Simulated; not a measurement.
Wanted: the native input for a run.

| Property | Result |
| --- | --- |
| Task | density of states |
| Functional | BLYP |
| Potentials or basis | built-in PAW |
| Cutoff | 420 eV (not typed: the program's choice for these potentials) |
| k mesh | 7 × 7 × 7 |
| Occupations | methfessel-paxton, width 0.2 eV |
| Spin | no spin polarisation |

Crystal: Sn2Ir.

```xyz
3
Lattice="0.0000 3.1690 3.1690 3.1690 0.0000 3.1690 3.1690 3.1690 0.0000" Properties=species:S:1:pos:R:3 pbc="T T T"
Ir    0.0000    0.0000    0.0000
Sn    4.7535    4.7535    4.7535
Sn    1.5845    1.5845    1.5845
```

These files were run (other wordings do the same):

input.yaml

```yaml
crystal:
  lattice:
    - [0.0, 3.169, 3.169]
    - [3.169, 0.0, 3.169]
    - [3.169, 3.169, 0.0]
  atoms:
    - { symbol: Ir, position: [0.0, 0.0, 0.0] }
    - { symbol: Sn, position: [0.75, 0.75, 0.75] }
    - { symbol: Sn, position: [0.25, 0.25, 0.25] }
hamiltonian:
  xc: blyp
  pseudopotentials: { kind: paw }
kpoints:
  mp_grid: { grid: [7, 7, 7] }
scf:
  occupations: { method: methfessel_paxton, width: 0.2 }
  n_extra_bands: 7
output:
  forces: true
  stress: true
  eigenvalues: true
  dos: { projected: false, de: 0.05, nscf_kmesh: { grid: [11, 11, 11] } }
```

Potentials or basis: built-in PAW.

Run with:

```bash
$ dft run input.yaml --threads 2 --pin off --max-ram 5632MiB --backend cpu --events-out ev --progress --plain --runs-dir out
```

It gave:

- Pressure: 12.7 GPa
- Band gap on the k mesh: none (metal or under the smearing width)
- Density of states at the Fermi level: 1.47 states/eV per cell

Caveat: the PAW data sets come from PBE, with cores solved anew for the run's functional, which leaves a small shift of forces and pressure.

It took 2.2 s on 2 threads of Arm Neoverse V2, on a shared host, peak memory 0.34 GiB.
